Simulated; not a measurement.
## Stiffness of compounds in space group Pm-3m

Theory: DFT, LDA, all-electron LAPW, scalar-relativistic.

All compounds have space group Pm-3m with 2 atoms in the primitive cell. V0, B0 and B0′ come from third-order Birch–Murnaghan fits to pressures at five volumes, with shape and internal coordinates held; prototypes and MP cells needn't be known phases. No run is spin-polarised.

Where a row has no spin, whether a magnetic state lies lower isn't shown here.

No spin–orbit coupling, which matters for the heavy atoms here.

MgTl: Mg 1a (0.000 0.000 0.000), Tl 1b (0.500 0.500 0.500); COD 1523145, reported, may be off; 9×9×9 mesh, smearing 0.05 eV; no spin
MgRh: Mg 1a (0.000 0.000 0.000), Rh 1b (0.500 0.500 0.500); COD 1539836, reported; 13×13×13 mesh, smearing 0.05 eV; no spin
MgAu: Mg 1b (0.500 0.500 0.500), Au 1a (0.000 0.000 0.000); COD 9008804, reported; 13×13×13 mesh, smearing 0.05 eV; no spin
ScPt: Sc 1b (0.500 0.500 0.500), Pt 1a (0.000 0.000 0.000); COD 1537628, reported; 10×10×10 mesh, smearing 0.05 eV; no spin
SrTl: Sr 1a (0.000 0.000 0.000), Tl 1b (0.500 0.500 0.500); COD 1540774, reported, may be off; 8×8×8 mesh, smearing 0.05 eV; no spin

```csv
compound,V0 (Å³/atom),B0 (GPa),B0′
MgTl,22.61,?,4.8
MgRh,14.16,?,4.5
MgAu,16.67,102,4.8
ScPt,?,161,4.3
SrTl,30.84,35,4.5
```

(1) What belongs in the row "MgRh", column "B0 (GPa)"?

(2) Fill in "B0 (GPa)" for the row "MgTl".

(3) Fill in "V0 (Å³/atom)" for the row "ScPt".

Answers

(1) 140.

(2) 46.

(3) 16.86.

Run times: 43 timed runs behind this (inputs of 2 atoms) needed 7.8 to 57 s of wall time each (median 12 s), on one thread of various Arm Neoverse and Intel Xeon processors. Launch command: `dft run input.yaml --threads 1 --pin off --max-ram 3072MiB --backend cpu --events-out ev --progress --plain --runs-dir out`. The hosts were shared, so the times are rough. The program was a development build.
